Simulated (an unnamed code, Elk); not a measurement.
# Ti3Hg by two all-electron programs

```
Ti Hg
1.0
     4.16540    0.00000    0.00000
     0.00000    4.16540    0.00000
     0.00000    0.00000    4.16540
Ti Hg
3 1
Direct
  0.00000 0.50000 0.50000
  0.50000 0.00000 0.50000
  0.50000 0.50000 0.00000
  0.00000 0.00000 0.00000
```

Atoms are numbered in the order listed.

The cell is COD entry 1522698, as deposited and not checked against the literature; nothing was relaxed.

Spin–orbit coupling is left out, though it moves levels of the heavy atoms by tenths of an eV or more.

Methods: DFT, PBE, all-electron LAPW, scalar-relativistic (unnamed code); DFT, PBE, all-electron APW+lo, Dirac cores, scalar-relativistic bands (Elk 11.2.3 with local patches).

For LAPW: a Γ-centred 9×9×9 k mesh, Fermi–Dirac smearing of 0.03 eV, basis error target 0.5 meV/atom, no spin polarisation. Elk uses a Γ-centred 7×7×7 k mesh, Fermi–Dirac smearing of 0.0272 eV, R·Kmax = 8 on the mean sphere radius, lmax = 10.

Levels are in eV from the Fermi level of each run, named by the unnamed code's filling and matched by band index.

```tsv
quantity	unnamed code	Elk	difference
third level below zero at R (0.500, 0.500, 0.500)	-0.626	-0.641	-0.015
lowest empty level at R (0.500, 0.500, 0.500)	0.604	0.596	-0.008
third empty level at R (0.500, 0.500, 0.500)	0.621	0.610	-0.011
third level below zero at M (0.500, 0.500, 0.000)	-0.369	-0.372	-0.003
highest filled level at M (0.500, 0.500, 0.000)	-0.150	-0.157	-0.007
lowest empty level at M (0.500, 0.500, 0.000)	0.927	0.925	-0.002
third empty level at M (0.500, 0.500, 0.000)	1.469	1.458	-0.011
third level below zero at X (0.000, 0.500, 0.000)	-0.905	-0.915	-0.010
highest filled level at X (0.000, 0.500, 0.000)	-0.588	-0.595	-0.007
lowest empty level at X (0.000, 0.500, 0.000)	0.584	0.571	-0.013
third empty level at X (0.000, 0.500, 0.000)	0.691	0.682	-0.009
```

(1) How closely do the listed levels (all under 8 eV) agree, and where least?

Answers

(1) On average within 9 meV; the largest difference is 15 meV, for the third level below zero at R (0.500, 0.500, 0.500). Mesh, smearing or basis can differ between the runs, so the differences give a measure of numerical error and don't rank the programs.

Wall-clock with 4 atoms in the input: unnamed code, 32 s, on one thread (processor not recorded). The unnamed code was a development build.
